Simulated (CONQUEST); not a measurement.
TiS: relaxation of the atoms with PBE+D2

TiS:

```xyz
4
Lattice="3.2171 0.0000 0.0000 0.0000 3.2672 0.0000 0.0000 0.0000 5.6589" Properties=species:S:1:pos:R:3 pbc="T T T"
Ti    0.0000    0.0000    3.7726
Ti    0.0000    1.6336    0.9432
S     1.6085    0.0000    0.0000
S     1.6085    1.6336    2.8295
```

The cell comes from a database or a generator and needn't be the stable form of this composition.

```
Program               : CONQUEST 1.3
Task                  : relaxation of the atoms
Functional            : PBE
Dispersion            : D2
Potentials or basis   : PseudoDojo NC PBE, SZ, grid cutoff 150 Ha
k mesh                : 5 × 5 × 3
Occupations           : fermi-dirac, width 0.1 eV
Spin                  : collinear spin, antiferromagnetic start
Starting moments      : [1.0, -1.0, 0.0, 0.0] μB
Solver                : diagonalisation
Optimiser             : sqnm
Max steps of the ions : 30
SCF tolerance         : 1e-06
```

The pressure after relaxing is 14.6 GPa and the largest force after relaxing is 0.006 eV/Å. The band gap on the k mesh is none (metal or under the smearing width). The net moment is 0.00 μB per cell. The mulliken charges are Ti +0.64; S -0.64 e.

Forces on the atoms (eV/Å):
```
Ti   0.000  0.000 -0.006
Ti   0.000  0.000 -0.006
S    0.000  0.000  0.005
S    0.000  0.000  0.005
```

Stress tensor (GPa, compression positive):
```
20.71  0.00  0.00
 0.00 11.65  0.00
 0.00  0.00 11.55
```

Final structure:
```
CELL_PARAMETERS angstrom
3.21706 0.00000 0.00000
0.00000 3.26717 0.00000
0.00000 0.00000 5.65891
ATOMIC_POSITIONS crystal
Ti 0.00000 0.00000 0.66667
Ti 0.00000 0.50000 0.16667
S 0.50000 0.00000 0.00000
S 0.50000 0.50000 0.50000
```

Wall time 42 s on 1 thread of Intel(R) Xeon(R) Platinum 8488C (Sapphire Rapids) (shared host), peak memory 0.58 GiB.

Caveat: the k mesh is coarse (spacing up to 0.39 Å⁻¹), so the values aren't converged; the log labels positions in bohr as Å; the atomic basis is small; Mulliken charges move with the basis; the relaxation stopped at its first step, so nothing moved; the energies along the path lack the entropy term of the smearing; the basis of atomic orbitals isn't converged, which shifts pressures, moduli and gaps; pairwise dispersion overbinds metals, which lowers pressure and volume.
